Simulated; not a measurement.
A first try at a run that restarts from a saved state of LuBRh3, space group Pm-3m, using the DFT code, driven from Python.

Script `lubrh3.py`:
```python
"""Start a denser mesh for LuBRh3 from a saved density."""

import dft as az


def main() -> None:
    lattice = az.Lattice.of(
        [4.12, 0.0, 0.0],
        [0.0, 4.12, 0.0],
        [0.0, 0.0, 4.12],
    )
    sites = [
        ("Lu", [0.0, 0.0, 0.0]),
        ("B", [0.5, 0.5, 0.5]),
        ("Rh", [0.0, 0.5, 0.5]),
        ("Rh", [0.5, 0.0, 0.5]),
        ("Rh", [0.5, 0.5, 0.0]),
    ]
    system = az.Crystal(lattice=lattice)
    for symbol, position in sites:
        system = system.atom(symbol, position)

    calc = (
        system.calculation()
        .functional("r2SCAN")
        .basis(19 * az.Ha)
        .kpoints(spacing=0.26)
        .occupations("cold", width=0.1)
        .scf(max_iterations=2)
    )
    coarse = calc.kpoints(*(3, 3, 3)).checkpoint(write="lubrh3.run").run().report
    warm = calc.kpoints(*(6, 6, 6)).checkpoint(read="lubrh3.run").run().report
    cold = calc.kpoints(*(6, 6, 6)).run().report
    for label, summary in (("coarse", coarse), ("fine, from the saved density", warm), ("fine, fresh start", cold)):
        print(f"{label:30s} F = {summary['free_energy_ev']:.5f} eV  iterations {summary['n_iterations']}")


if __name__ == "__main__":
    main()
```

Output of `python lubrh3.py`:
```text
Traceback (most recent call last):
  File "lubrh3.py", line 39, in <module>
    main()
    ~~~~^^
  File "lubrh3.py", line 31, in main
    coarse = calc.kpoints(*(3, 3, 3)).checkpoint(write="lubrh3.run").run().report
             ~~~~~~~~~~~~~~~~~~~~~~~~~~~~~~~~~~~~~~~~~~~~~~~~~~~~~~~~~~~^^
  ...
dft.NonConvergedError: did not converge after 2 iterations: onsite_residual = 3.28e-2 (threshold 1.00e-7), under the density mixer `msr1`, which `scf.mixing.algorithm: auto` chose by the deck's other keys (type `scf.mixing.algorithm: msr1` to keep it); raise `scf.max_iter`, which need not help a stalled SCF, or adjust the mixing (`scf.mixing`) or, under a smearing, its width (`scf.occupations.width`, in either direction: another width is another result); this SCF holds its density and magnetisation to the symmetry operations that it keeps, and cannot end on a state that breaks one of them: if the state sought breaks one, re-run with `crystal.symmetry.detect: false`, without `crystal.symmetry.time_reversal: true`, on a non-collinear deck whose state breaks time reversal, with `crystal.symmetry.time_reversal: false` beside it (there exact exchange or a DFT+U term alone can polarise the run; a magnetic state wants starting moments), where the deck allows it (that run may end on another state, and need not converge either); this run sums exchange and correlation on more points than the dense box has (`basis.xc_grid`), where a deck that converges on the dense box may not converge: [...]
```
(Library frames cut from the traceback.)

Why does it end like this?

The fault: the SCF is allowed too few iterations. Mended:

```diff
--- before
+++ after
@@ -26,5 +26,3 @@
         .basis(19 * az.Ha)
-        .kpoints(spacing=0.26)
         .occupations("cold", width=0.1)
-        .scf(max_iterations=2)
     )
```

With that change:

```console
$ python lubrh3.py
coarse                         F = -34150.45921 eV  iterations 8
fine, from the saved density   F = -34150.34934 eV  iterations 7
fine, fresh start              F = -34150.34934 eV  iterations 8
```

What to keep in mind:
- Absolute energies stand on the zero of these potentials, so only differences at equal settings mean something. A total without «per atom» is that of the cell as typed.
- The run is spin-unpolarised.
- The mesh is modest for a metal, so energies can be off by several to tens of meV an atom and pressures by half a GPa or more; differences at equal mesh fare better.
- The structure is a deposited one; some such entries were measured under pressure or heat, so a shift against it needn't be the functional's error alone.
- Finished in 21 s on 1 thread of Arm Neoverse V1, on a shared host, peak memory 0.56 GiB.

(Lines on the test bed's own set-up are left out of the output.)
